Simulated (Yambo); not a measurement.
HgS: G0W0 quasiparticle levels with PBE

The system is HgS.

```xyz
2
Lattice="0.0000 2.9259 2.9259 2.9259 0.0000 2.9259 2.9259 2.9259 0.0000" Properties=species:S:1:pos:R:3 pbc="T T T"
Hg    0.0000    0.0000    0.0000
S     4.3888    4.3888    4.3888
```

Measurements of this composition are mostly on another form, of space group No. 152.

- Program: Yambo 5.3.0
- Task: G0W0 quasiparticle levels
- Functional: PBE
- Potentials or basis: PseudoDojo 0.4.1 SR PBE standard
- Cutoff: 898 eV
- Density cutoff: 3592 eV
- k mesh: 4 × 4 × 4
- Occupations: fermi-dirac, width 0.05 eV
- Spin: no spin polarisation
- k mesh of the self-consistent run: 8 × 8 × 8
- Random integration of the Coulomb term: yes
- Direction of the field or of q to 0: x + y + z
- Broadening: 0.1 eV
- States corrected: Γ and the k points of the band edges
- Frequency dependence of W: plasmon pole
- Terminator of the band sum in the self-energy: Bruneval-Gonze
- Quasiparticle equation: linearised (Newton)
- Imaginary frequency of the plasmon-pole fit: 27.2114 eV
- Bands in the response: 113
- Bands in the self-energy: 113
- Cutoff of the response matrix: 12 Ry
- Cutoff of exchange and Vxc: 66 Ry
- Bands corrected (first, last): [12, 16]

```json
{
  "Band gap on the k mesh, mean-field level": "none (metal or under the smearing width)"
}
```

Quasiparticle terms (eV):
| k point | band | Kohn-Sham level | Vxc | Σx | Σc | Z | result |
| --- | --- | --- | --- | --- | --- | --- | --- |
| (0.000, 0.000, 0.000) | 12 | -0.02 | -16.13 | -17.86 | 1.28 | 0.76 | -0.37 |
| (0.000, 0.000, 0.000) | 13 | -0.02 | -16.13 | -17.86 | 1.27 | 0.76 | -0.37 |
| (0.000, 0.000, 0.000) | 14 | -0.02 | -16.13 | -17.86 | 1.28 | 0.76 | -0.36 |
| (0.000, 0.000, 0.000) | 15 | 5.99 | -10.92 | -6.33 | -4.76 | 0.81 | 5.85 |
| (0.000, 0.000, 0.000) | 16 | 5.99 | -10.92 | -6.33 | -4.76 | 0.81 | 5.85 |
| (0.250, -0.500, -0.250) | 12 | -2.84 | -12.24 | -15.61 | 2.70 | 0.75 | -3.34 |
| (0.250, -0.500, -0.250) | 13 | -2.34 | -14.66 | -18.17 | 2.86 | 0.76 | -2.83 |
| (0.250, -0.500, -0.250) | 14 | 3.80 | -13.86 | -9.16 | -4.71 | 0.77 | 3.79 |
| (0.250, -0.500, -0.250) | 15 | 5.29 | -10.75 | -6.59 | -4.56 | 0.79 | 4.97 |
| (0.250, -0.500, -0.250) | 16 | 6.74 | -10.29 | -5.45 | -5.09 | 0.77 | 6.55 |

It took 11 min on 1 thread of Arm Neoverse V1, with other jobs on the host.

Caveat: the k mesh is coarse (spacing up to 0.46 Å⁻¹), so the values aren't converged; the plasmon-pole model is rough for a metal; the ground state has no gap, which makes the many-body step unreliable; this version prints the column dSc/dw multiplied by 27.2; the terminator is approximate in this version, by hundredths of an eV. The run has no spin-orbit coupling, so splittings on Hg are missing.
